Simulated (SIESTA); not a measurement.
Runs of SIESTA 5.4.2 on NiS. It takes space group P6_3/mmc (No. 194, hexagonal). The conventional cell has a = 3.425 Å, b = 3.425 Å, c = 5.340 Å, α = 90.00°, β = 90.00°, γ = 120.00°. Ni (site symmetry -3m) has 6 S at 2.39 Å and 2 Ni at 2.67 Å as nearest neighbours. Around S (site symmetry -6m2) lie 6 Ni at 2.39 Å. 

```tsv
task	level	potentials or basis	cell	k mesh	force tolerance	optimiser	broadening (eV)	window from (eV)	window to (eV)	gap on the mesh (eV)	pressure (GPa)	moment (μB)	relaxed volume (Å³/atom)
relaxation of cell and atoms	PBE	PseudoDojo 0.4 standard (PBE files), DZP (energy shift 0.002 Ry)	relaxed	6 × 6 × 4	0.02 eV/Å	-	-	-	-	none	0.0	0.00	13.46
relaxation of cell and atoms	PBE	PseudoDojo 0.4 standard (PBE files), DZ (energy shift 0.002 Ry)	relaxed	6 × 6 × 4	0.01 eV/Å	Broyden	-	-	-	none	0.0	0.00	(a)
density of states	LDA	PseudoDojo 0.4 standard (LDA files), TZP (energy shift 0.002 Ry)	as given	7 × 7 × 4	-	-	0.1 eV	-25 eV	10 eV	none	-12.4	0.00	-
atomic charges	PBE	PseudoDojo 0.4 standard (PBE files), DZP (energy shift 0.002 Ry)	as given	7 × 7 × 4	-	-	-	-	-	none	-1.1	0.00	-
```

Alike in all rows: spin collinear, ferromagnetic start; smearing fermi-dirac 0.05 eV; grid cutoff 800 Ry; energy shift 0.002 Ry.

Estimate the missing entries.

(a) 14.30.

Caveats: semicore shells carry a single zeta, which can move pressures by several GPa and volumes by a few percent; the basis of atomic orbitals isn't converged, which shifts pressures, moduli and gaps; the basis has no polarisation orbitals (some runs).

A gap of «none» marks a metal or a gap under the smearing width.

Time and hardware: 4 timed runs behind this (inputs of 4 atoms) took 2.2 to 9.9 min of wall time each, on one thread of Intel Xeon Platinum 8488C (Sapphire Rapids). The hosts were shared with other jobs.
